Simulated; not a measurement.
**How much do the gradients of Li2BeF4 depend on the method?**

Cell: an entry of the Crystallography Open Database (COD) whose atoms were relaxed with PBE, the cell held.

Space group R-3:H (No. 148); a = 13.2900, c = 8.9100 Å, γ = 120.00°.

```csv
site,Wyckoff,site symmetry,x,y,z
Li1,18f,1,0.9787,0.7849,0.5812
Li7,18f,1,0.3167,0.4593,0.5818
Be,18f,1,0.9848,0.7888,0.2496
F19,18f,1,0.6608,0.0096,0.5819
F25,18f,1,0.1115,0.8952,0.2521
F31,18f,1,0.5916,0.1306,0.4368
F37,18f,1,0.9179,0.7914,0.3933
```

One atom of each set is listed; the run and its k-mesh use a cell of 42 atoms with edges of 8.23, 8.23, 8.23 Å.

First run. Level of theory: DFT, PBE, plane waves and PAW, scalar-relativistic, 420 eV cutoff, Γ-centred 3×3×3 k-points, Fermi–Dirac smearing 0.02 eV.

| site | V_zz (10²¹ V/m²) | η |
| --- | --- | --- |
| Li1 | 0.051 | 0.97 |
| Li7 | -0.030 | 0.77 |
| Be | 0.039 | 0.96 |
| F19 | 6.39 | 0.52 |
| F25 | 5.89 | 0.59 |
| F31 | 6.16 | 0.51 |
| F37 | 6.24 | 0.52 |

Second run. The same atoms and settings, except that the functional is r2SCAN and the cutoff is 500 eV.

Problem. Given the first result, estimate the second.

Solution. 

| site | V_zz | η | change of V_zz |
| --- | --- | --- | --- |
| Li1 | 0.050 | 0.95 | 0.00 |
| Li7 | -0.031 | 0.73 | 0.00 |
| Be | 0.039 | 0.91 | 0.00 |
| F19 | 6.26 | 0.51 | -0.13 |
| F25 | 5.74 | 0.58 | -0.15 |
| F31 | 6.01 | 0.49 | -0.15 |
| F37 | 6.10 | 0.50 | -0.14 |

The largest change of V_zz is on F25, from 5.89 to 5.74. In per cent, |V_zz| changes by -3 to -2 on F (all sites that start above 0.5).

With these PAW files V_zz is typically within 2 to 3 % of all-electron values, but misses above 10 % occur on Li.

Timing: of two timed runs behind this (inputs of 42 atoms), the shorter needed 90 s of wall time and the longer 92 s, on one thread of Arm Neoverse V2. Launch command: `dft run input.yaml --threads 1 --pin off --max-ram 3072MiB --backend cpu --events-out ev --progress --plain --runs-dir out`. The hosts were shared with other jobs. The program was a development build.
